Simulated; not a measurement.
# Mn3Si (P1): convergence with wavefunction cutoff

Aim: find how far wavefunction cutoff must go before the results for Mn3Si settle, at PBEsol. This setting moves, with any that are tied to it; all else stays.

Everything below comes from runs of the program. Logs are shortened: lines on timing, memory, paths and dates and some standing lists are left out, and cuts for length are marked.

## (1) The cell of the first run

The typed cell holds 4 atoms: a = 4.046 Å, b = 4.046 Å, c = 4.046 Å, α = 60.00°, β = 60.00°, γ = 60.00°.

The cell isn't the ideal one: atoms moved at random, drawn with an rms of 0.05 Å.

## (2) With wavefunction cutoff 200 eV

The input, input.yaml:

```yaml
crystal:
  lattice:
    - [0.0, 2.861, 2.861]
    - [2.861, 0.0, 2.861]
    - [2.861, 2.861, 0.0]
  atoms:
    - { symbol: Mn, position: [0.744606, 0.772294, 0.741877], spin: 4.0 }
    - { symbol: Mn, position: [0.268012, 0.243566, 0.247757], spin: 4.0 }
    - { symbol: Mn, position: [0.511109, 0.474926, 0.505556], spin: 4.0 }
    - { symbol: Si, position: [0.002578, 0.002802, -0.013743] }
hamiltonian:
  xc: pbesol
  pseudopotentials: { kind: paw }
magnetization:
  spin_polarized: true
kpoints:
  mp_grid: { grid: [6, 6, 6] }
scf:
  occupations: { method: gaussian, width: 0.1 }
output:
  forces: true
  stress: true
  eigenvalues: true
basis:
  ecutwfc: "200 eV"
```

Potentials or basis: built-in PAW.

The run is started by

```
dft run input.yaml --threads 2 --pin off --max-ram 5632MiB --backend cpu --events-out ev --progress --plain --runs-dir out
```

Output:

```text
Warning: basis.ecutwfc = 200 eV is below the records' recommended 420 eV, and the density's cutoff is lower with it unless basis.ecutrho_ratio is high enough to keep the records' density cutoff: compare with a run at a higher cutoff
Warning: RAYON_NUM_THREADS=2 ignored (pool sized by the plan → 2); use --threads N
Engine: dft, aarch64-unknown-linux-gnu
Pseudopotentials: kind: paw
Pseudopotential: Mn, paw, valence charge 15, recommended cutoff 420 eV (normal), Mn.paw
Pseudopotential: Si, paw, valence charge 4, recommended cutoff 420 eV (normal), Si.paw
Functional definition: PBEsol
  exchange = pbesol_x
  correlation = pbesol_c
Crystal: 4 atoms, lattice volume = 46.836 Å³
Basis set: ecut = 200 eV, 307 PW (Γ), exchange–correlation on 40×40×40 points (8 copies of the dense FFT grid, shifted against one another)
Bands: 37, of which v1, the nominal top of the filled ones, is band 25 counted from 1 (24 counted from 0)
Symmetry: 1 space group operations
Space group: P1 (ITA 1), of the structure as read, at distance tolerance 3.6e-5 Å
Magnetic group: BNS 1.1 (UNI 1), of the structure as read, at distance tolerance 3.6e-5 Å
k-points: 112 of 216 (time reversal used)
Non-local potential: Mn, projectors of the file, l = 0: 3, l = 1: 2, l = 2: 3, l = 3: 1
Non-local potential: Si, projectors of the file, l = 0: 2, l = 1: 2, l = 2: 2
PAW form: soft (Blöchl's): semilocal exchange-correlation on the pseudo side does not see the compensation charge
PAW frozen core: Mn, regenerated for the run's functional, and the local potential with it (the file was generated under x = pbe(κ = 0.804, μ = 0.2195149727645171), c = pbe(β = 0.06672455060314922))
PAW frozen core: Si, regenerated for the run's functional, and the local potential with it (the file was generated under x = pbe(κ = 0.804, μ = 0.2195149727645171), c = pbe(β = 0.06672455060314922))
PAW one-centre angular grid: Mn, 590 points (default); XC on 64 Gauss nodes
PAW one-centre angular grid: Si, 110 points (default); XC on 64 Gauss nodes
Initial density: superposition of atomic densities (chi_scale 0.1, normalization cell)
Starting moments: Σ|m| = 12 μB on 3 of 4 sites
Initial wavefunctions: pseudopotential atomic-orbital guess
Functional: x = pbesol(κ = 0.804, μ = 0.12345679012345678), c = pbesol(β = 0.046)
SCF iter   1: F=—  HF=-12213.499724 eV  |F-HF|=—  |Δ(HF+E_count)|=         —  Δρ=4.15e-1 (↑4.15e-1 ↓1.71e-1)  dr2=2.32e1  dr2_m=3.47e1  M=2.385 μB ∫|m|=2.530 μB  β_m=0.30  ethr=3.10e-3  ⟨swp⟩=5.1  Hψ=28404  notcnv=0
Mixer restart at iter 1: flushing history
preconditioner: auto → Kerker (q_TF=auto, 2.749 Å⁻¹)  [metal: Δε(μ)=0.006 eV  Ē_g=7.915 eV  σ=0.100 eV  W_gap=0.04  n_scr=14 (ndim 8)  ℏωp=27.1 eV  f_vac=0.000  D(μ)=2.43/eV (n_scr^D=14)]
spin=Collinear: Kerker preconditioning applied to the charge; magnetization (m = ρ↑ − ρ↓) channel mixes plain (no charge-response kernel on spin).
[... 23 lines left out ...]
WARN: the starting moments were not kept: 2 of 3 ended reversed and 1 kept their direction, counting a site from 0.1 μB. The largest reversed, site 1 (counted from 0, in the order of the report's site_moments_mub), started with +4.0 μB and closes at -1.1e0 μB in its sphere. The net magnetisation is 9.9e-1 μB in size, at most 0.1 of the 12 μB that the starting moments add up to as vectors. The SCF closed on another magnetic arrangement than the starting moments describe; that does not show which of the two is lower. To try another start: change the starting moments (crystal.atoms[].spin, magnetization.per_species, magnetization.initial_magnetization, or on a non-collinear deck that types none of these the spinor_matrix: blocks that start its atoms; where the total moment is fixed, keep their sum and leave initial_magnetization as it is; typed ones take the place of any that the run laid by itself, positive ones on a crystal's lanthanoids without a Hubbard term where scf.initial_density.shell_occupations: [] is typed); see also scf.mixing.spin_hold.
SCF converged after 19 iterations
Magnetization: 0.9985 μB (24.9993 up, 24.0007 down)
Absolute magnetization: 5.4611 μB (∫|ρ↑−ρ↓|, with the PAW one-centre terms)
Spin contamination: 1.9094 ħ² per cell (⟨S²⟩ above its minimum at these occupations)
Per-site moments (μB) at R_I (Å): [(-1.0240681614714988, 0.9575057366865568), (-1.0628856447386634, 0.9981152567048248), (2.967160867028467, 0.9575057366865568), (0.04528513737383816, 0.9989563923845592)]
Free energy (F): -12199.973228 eV
Harris-Foulkes:  -12199.973228 eV  (|F-HF|=2.84e-8)
Internal energy: -12199.956369 eV  (E = F + TS)
E sigma→0 (E₀):  -12199.964799 eV
Entropy (-TS):   -0.016859 eV (-4.215 meV/atom)
Fermi energy:    17.170842 eV
--- Per-component energies (eV) ---
  E_band       = -604.371318
  E_kinetic    = 1035.880511
  E_local      = -5779.603004  (includes V_loc(G=0)·N_el)
  E_nonlocal   = 782.832647
  E_hartree    = 2441.143441
  E_xc         = -405.981461
  E_vxc        = -498.855529  (∫ρ·V_xc dr)
  E_paw        = -4364.204226  (= ΣΔE_a)
  E_vpaw       = -1026.919282  (= ΣTr[D̂ρ^β])
  E_aug_tail   = 0.001459  (compensation charges beyond the density's cutoff)
  E_ewald      = -5910.566248
  E_core_change = 0.540512  (= ΣΔE_core)
  E_smearing   = -0.016859  (= −TS)
  E_closure    = -0.000000  (closes the sum)
  Σ components = -12199.973228   (vs F -12199.973228, Δ=0.00e0)
--- Forces (eV/Å), atoms counted from 1 ---
  atom   1  Mn     0.13038463    -0.23368533     0.35677941
  atom   2  Mn     0.45240448    -0.53796722     0.61727797
  atom   3  Mn    -0.78101433     0.39241003    -1.04839909
  atom   4  Si     0.19821927     0.37924227     0.07432542
  max |Σ_I F_I| component: 1.63e-5 eV/Å
--- Stress (GPa, compression-positive) ---
        9.878704       0.150236      -2.709529
        0.150235       8.889499       2.046876
       -2.709529       2.046875      11.690068
  P = ⅓ Tr σ = 10.1528 GPa (101.528 kbar)
--- Band table (eV; the first three rows and the last of 224) ---
  k-point 0 ↑: bands = ["-65.2983", "-63.0745", "-62.9712", "-33.7793", "-33.7595", "-33.7429", "-31.6733", "-31.6655", "-31.6517", "-31.3910", "-31.3679", "-31.3636", "5.9515", "13.3064", "13.3348", "13.4381", "13.9319", "13.9632", "14.0825", "14.1286", "14.1314", "16.1489", "16.1552", "17.8479", "17.9992", "18.0202", "18.0836", "18.1122", "20.3446", "21.3377", "21.4261", "21.4583", "22.6719", "22.7509", "22.8198", "26.3483", "26.3840"]
  k-point 1 ↑: bands = ["-65.3060", "-63.0576", "-63.0264", "-33.8177", "-33.7878", "-33.7677", "-31.6200", "-31.5823", "-31.5367", "-31.5110", "-31.5027", "-31.4827", "6.3212", "12.8527", "12.9919", "13.0305", "13.9940", "14.0788", "14.2272", "14.2540", "14.2862", "16.0917", "16.1181", "17.2844", "17.4001", "17.4956", "18.0021", "18.1411", "19.9345", "20.9341", "21.1855", "21.2893", "22.7811", "22.9244", "23.2035", "25.8131", "25.8652"]
  k-point 2 ↑: bands = ["-65.2731", "-63.0266", "-62.9927", "-33.7733", "-33.7413", "-33.7005", "-31.5702", "-31.5367", "-31.4669", "-31.4531", "-31.4196", "-31.3927", "7.3128", "11.4880", "12.8225", "12.8797", "14.1637", "14.4799", "14.5902", "14.9105", "15.1305", "16.3432", "16.4375", "16.9554", "17.0778", "17.1755", "17.7025", "17.9002", "18.3207", "20.9504", "21.0666", "21.2177", "22.3330", "22.5511", "24.6924", "26.8960", "26.9550"]
  k-point 111 ↓: bands = ["-64.0689", "-64.0659", "-62.0700", "-32.6723", "-32.5965", "-32.5198", "-32.5125", "-32.4839", "-32.4376", "-30.5622", "-30.5008", "-30.4841", "8.1936", "10.7613", "13.1461", "13.3043", "14.8808", "14.9849", "15.1072", "15.3859", "15.4675", "15.6900", "15.7617", "15.8916", "17.6447", "17.6667", "18.5963", "18.7271", "18.7810", "20.9400", "21.1031", "21.4450", "21.9330", "22.1293", "25.9572", "28.0165", "28.1893"]
```

Wall time 24 s (2 threads of Arm Neoverse V1, shared host); peak memory 0.47 GiB.

Results:

| Item | Value |
| --- | --- |
| Free energy | -12199.9732 eV |
| Pressure | 10.2 GPa |
| Largest force | 1.365 eV/Å |
| Band gap on the k mesh | none (metal or under the smearing width) |
| Net moment | 1.00 μB per cell |
| Absolute moment | 5.46 μB per cell |
| Site moments | Mn -1.02, -1.06, +2.97; Si +0.05 μB |

## (3) With wavefunction cutoff 250 eV

input.yaml, as its differences from that of step 2:

```diff
@@ -24,2 +24,2 @@
 basis:
-  ecutwfc: "200 eV"
+  ecutwfc: "250 eV"
```

Potentials or basis: built-in PAW.

The run is started by

```
dft run input.yaml --threads 2 --pin off --max-ram 5632MiB --backend cpu --events-out ev --progress --plain --runs-dir out
```

Run time: 24 s. Hardware: 2 threads of Arm Neoverse V1, shared host; peak memory 0.5 GiB.

Results:

```yaml
Free_energy: -12224.3568 eV
Pressure: -8.6 GPa
Largest_force: 1.066 eV/Å
Band_gap_on_the_k_mesh: none (metal or under the smearing width)
Net_moment: 1.01 μB per cell
Absolute_moment: 4.55 μB per cell
Site_moments: Mn -0.81, -0.83, +2.54; Si +0.04 μB
```

## (4) With wavefunction cutoff 300 eV

input.yaml, as its differences from that of step 3:

```diff
@@ -24,2 +24,2 @@
 basis:
-  ecutwfc: "250 eV"
+  ecutwfc: "300 eV"
```

The run is started by

```
dft run input.yaml --threads 2 --pin off --max-ram 5632MiB --backend cpu --events-out ev --progress --plain --runs-dir out
```

Run time: 29 s. Hardware: 2 threads of Arm Neoverse V1, shared host; peak memory 0.54 GiB.

What came out:

```yaml
Free_energy: -12228.4206 eV
Pressure: -13.8 GPa
Largest_force: 1.095 eV/Å
Band_gap_on_the_k_mesh: none (metal or under the smearing width)
Net_moment: 1.02 μB per cell
Absolute_moment: 4.37 μB per cell
Site_moments: Mn -0.77, -0.78, +2.45; Si +0.04 μB
```

## (5) With wavefunction cutoff 350 eV

input.yaml, as its differences from that of step 4:

```diff
@@ -24,2 +24,2 @@
 basis:
-  ecutwfc: "300 eV"
+  ecutwfc: "350 eV"
```

The run is started by

```
dft run input.yaml --threads 2 --pin off --max-ram 5632MiB --backend cpu --events-out ev --progress --plain --runs-dir out
```

Run time: 38 s. Hardware: 2 threads of Arm Neoverse V1, shared host; peak memory 0.57 GiB.

Results:

```
Free energy            : -12228.9263 eV
Pressure               : -15.0 GPa
Largest force          : 1.075 eV/Å
Band gap on the k mesh : none (metal or under the smearing width)
Net moment             : 1.02 μB per cell
Absolute moment        : 4.35 μB per cell
Site moments           : Mn -0.76, -0.78, +2.44; Si +0.04 μB
```

## (6) With wavefunction cutoff 400 eV

input.yaml, as its differences from that of step 5:

```diff
@@ -24,2 +24,2 @@
 basis:
-  ecutwfc: "350 eV"
+  ecutwfc: "400 eV"
```

Potentials or basis: built-in PAW.

The run is started by

```
dft run input.yaml --threads 2 --pin off --max-ram 5632MiB --backend cpu --events-out ev --progress --plain --runs-dir out
```

It took 43 s on 2 threads of Arm Neoverse V1, shared host; peak memory 0.61 GiB.

It converged, with:

| Property | Result |
| --- | --- |
| Free energy | -12228.9681 eV |
| Pressure | -15.2 GPa |
| Largest force | 1.070 eV/Å |
| Band gap on the k mesh | none (metal or under the smearing width) |
| Net moment | 1.02 μB per cell |
| Absolute moment | 4.34 μB per cell |
| Site moments | Mn -0.76, -0.78, +2.43; Si +0.04 μB |

## (7) With wavefunction cutoff 450 eV

input.yaml, as its differences from that of step 6:

```diff
@@ -24,2 +24,2 @@
 basis:
-  ecutwfc: "400 eV"
+  ecutwfc: "450 eV"
```

The run is started by

```
dft run input.yaml --threads 2 --pin off --max-ram 5632MiB --backend cpu --events-out ev --progress --plain --runs-dir out
```

Run time: 97 s. Hardware: 2 threads of Arm Neoverse V1, shared host; peak memory 1.3 GiB.

Results (log left out):

| Property | Result |
| --- | --- |
| Free energy | -12228.9704 eV |
| Pressure | -15.2 GPa |
| Largest force | 1.070 eV/Å |
| Band gap on the k mesh | none (metal or under the smearing width) |
| Net moment | 1.02 μB per cell |
| Absolute moment | 4.34 μB per cell |
| Site moments | Mn -0.76, -0.78, +2.43; Si +0.04 μB |

## (8) With wavefunction cutoff 500 eV

input.yaml, as its differences from that of step 7:

```diff
@@ -24,2 +24,2 @@
 basis:
-  ecutwfc: "450 eV"
+  ecutwfc: "500 eV"
```

The run is started by

```
dft run input.yaml --threads 2 --pin off --max-ram 5632MiB --backend cpu --events-out ev --progress --plain --runs-dir out
```

Wall time 1.9 min (2 threads of Arm Neoverse V1, shared host); peak memory 1.4 GiB.

It converged, with:

- Free energy: -12228.9719 eV
- Pressure: -15.2 GPa
- Largest force: 1.070 eV/Å
- Band gap on the k mesh: none (metal or under the smearing width)
- Net moment: 1.02 μB per cell
- Absolute moment: 4.35 μB per cell
- Site moments: Mn -0.76, -0.78, +2.43; Si +0.04 μB

## (9) With wavefunction cutoff 600 eV

input.yaml, as its differences from that of step 8:

```diff
@@ -24,2 +24,2 @@
 basis:
-  ecutwfc: "500 eV"
+  ecutwfc: "600 eV"
```

Potentials or basis: built-in PAW.

The run is started by

```
dft run input.yaml --threads 2 --pin off --max-ram 5632MiB --backend cpu --events-out ev --progress --plain --runs-dir out
```

Wall time 71 s (2 threads of Arm Neoverse V1, shared host); peak memory 0.69 GiB.

It converged, with:

```
Free energy            : -12228.9734 eV
Pressure               : -15.2 GPa
Largest force          : 1.070 eV/Å
Band gap on the k mesh : none (metal or under the smearing width)
Net moment             : 1.02 μB per cell
Absolute moment        : 4.35 μB per cell
Site moments           : Mn -0.76, -0.78, +2.44; Si +0.04 μB
```

## (10) With wavefunction cutoff 800 eV

input.yaml, as its differences from that of step 9:

```diff
@@ -24,2 +24,2 @@
 basis:
-  ecutwfc: "600 eV"
+  ecutwfc: "800 eV"
```

The run is started by

```
dft run input.yaml --threads 2 --pin off --max-ram 5632MiB --backend cpu --events-out ev --progress --plain --runs-dir out
```

Run time: 3.2 min. Hardware: 2 threads of Arm Neoverse V1, shared host; peak memory 2.1 GiB.

It converged, with:

```yaml
Free_energy: -12228.9747 eV
Pressure: -15.2 GPa
Largest_force: 1.070 eV/Å
Band_gap_on_the_k_mesh: none (metal or under the smearing width)
Net_moment: 1.02 μB per cell
Absolute_moment: 4.35 μB per cell
Site_moments: Mn -0.76, -0.78, +2.44; Si +0.04 μB
```

## (11) Summary

| wavefunction cutoff | energy less the tightest run, at zero smearing (meV/atom) | pressure (GPa) | largest force (eV/Å) | absolute moment (μB) | SCF cycles | CPU time (s) | peak memory (GiB) |
| --- | --- | --- | --- | --- | --- | --- | --- |
| 200 eV | 7250.74 | 10.15 | 1.365 | 5.46 | 19 | 46 | 0.47 |
| 250 eV | 1154.60 | -8.62 | 1.066 | 4.55 | 15 | 47 | 0.5 |
| 300 eV | 138.50 | -13.82 | 1.095 | 4.37 | 16 | 55 | 0.54 |
| 350 eV | 12.08 | -15.03 | 1.075 | 4.35 | 17 | 74 | 0.57 |
| 400 eV | 1.65 | -15.17 | 1.070 | 4.34 | 16 | 83 | 0.61 |
| 450 eV | 1.06 | -15.17 | 1.070 | 4.34 | 19 | 190 | 1.3 |
| 500 eV | 0.69 | -15.17 | 1.070 | 4.35 | 20 | 220 | 1.4 |
| 600 eV | 0.31 | -15.17 | 1.070 | 4.35 | 17 | 140 | 0.69 |
| 800 eV | 0.00 | -15.18 | 1.070 | 4.35 | 19 | 380 | 2.1 |

Against the tightest run, the energy stays within 1 meV/atom from 500 eV on; the pressure stays within 0.1 GPa from 400 eV on; the largest force stays within 0.005 eV/Å from 350 eV on; the absolute moment stays within 0.02 μB from 300 eV on. The tightest run that finished is the yardstick and may itself not be fully converged.

Caveats: the PAW data sets come from PBE, with cores solved anew for the run's functional, which leaves a small shift of forces and pressure; the starting moments weren't kept.
